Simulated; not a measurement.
The system is P2W.

```xyz
6
Lattice="1.5824 -5.5800 0.0000 1.5824 5.5800 0.0000 0.0000 0.0000 4.9732" Properties=species:S:1:pos:R:3 pbc="T T T"
W     1.5824    4.5405    2.4866
W     1.5824   -4.5405    0.0000
P     1.5824    2.2543    1.4935
P     1.5824   -2.2543    3.9801
P     1.5824    0.7823    3.0670
P     1.5824   -0.7823    0.5804
```

Base run:

- Program: an electronic-structure code
- Functional: PBEsol
- Potentials or basis: built-in PAW
- Cutoff: 420 eV (not typed: the program's choice for these potentials)
- k mesh: 9 × 9 × 6
- Occupations: fermi-dirac, width 0.05 eV
- Spin: no spin polarisation
- Hubbard terms: W d U = 8 eV

Its results: band gap on the k mesh none (metal or under the smearing width); pressure 1.6 GPa; largest force 0.692 eV/Å.

Problem. The run is repeated on the same cell with these changes: hubbard terms from W d U = 8 eV to W d U = 1 eV. What comes out?

Solution. Band gap on the k mesh none (metal or under the smearing width); pressure -2.2 GPa; largest force 0.217 eV/Å.

Caveats: U without spin polarisation on a metal has little footing; the PAW data sets come from PBE, with cores solved anew for the run's functional, which leaves a small shift of forces and pressure; the U is typed as a test and isn't derived for this compound; the density of states is complete only up to the lowest level of the last band computed.

Run times: of two timed runs behind this (inputs of 6 atoms), the shorter took 67 s of wall time and the longer 71 s, on 2 threads of Arm Neoverse V2. Launch command: `dft run input.yaml --threads 2 --pin off --max-ram 5632MiB --backend cpu --events-out ev --progress --plain --runs-dir out`. The hosts were shared, and the program was a development build.
